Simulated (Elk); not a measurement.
## GaS in Elk: the effect of functional

GaS:

```
Ga S
1.0
     1.80182    1.04028    7.98931
    -1.80182    1.04028    7.98931
     0.00000   -2.08057    7.98931
Ga S
2 2
Direct
  0.05082 0.05082 0.05082
  0.94918 0.94918 0.94918
  0.76195 0.76195 0.76195
  0.23805 0.23805 0.23805
```

Measurements of this composition are mostly on another form, of space group No. 194.

Alike in all runs:

* Program: Elk 11.2.3 (patched build)
* Task: band structure
* Potentials or basis: APW+lo
* rgkmax: 8
* k mesh: 9 × 9 × 9
* Occupations: fermi-dirac, width 0.05 eV
* Spin: no spin polarisation

Question: One run gave: gap on the mesh 1.50 eV. Which functional did it use?
A. PBEsol
B. LDA
C. TB-mBJ

Answer: B.

```csv
functional,gap on the mesh (eV)
PBEsol,1.63
LDA,1.50
TB-mBJ,2.60
```

Caveats: some core charge leaks from the spheres; this is a model potential without an energy functional, so only levels have meaning (some runs).

A k mesh can miss the band edges.

Wall times with 4 atoms in the input: LDA band structure, 2.7 min; PBEsol band structure, 2.8 min; TB-mBJ band structure, 16 min. They ran on 8 threads of Intel Xeon at 2.5 GHz (Skylake/Cascade Lake). Each time covers all that its run computed. The hosts were shared with other jobs, which can slow a run.
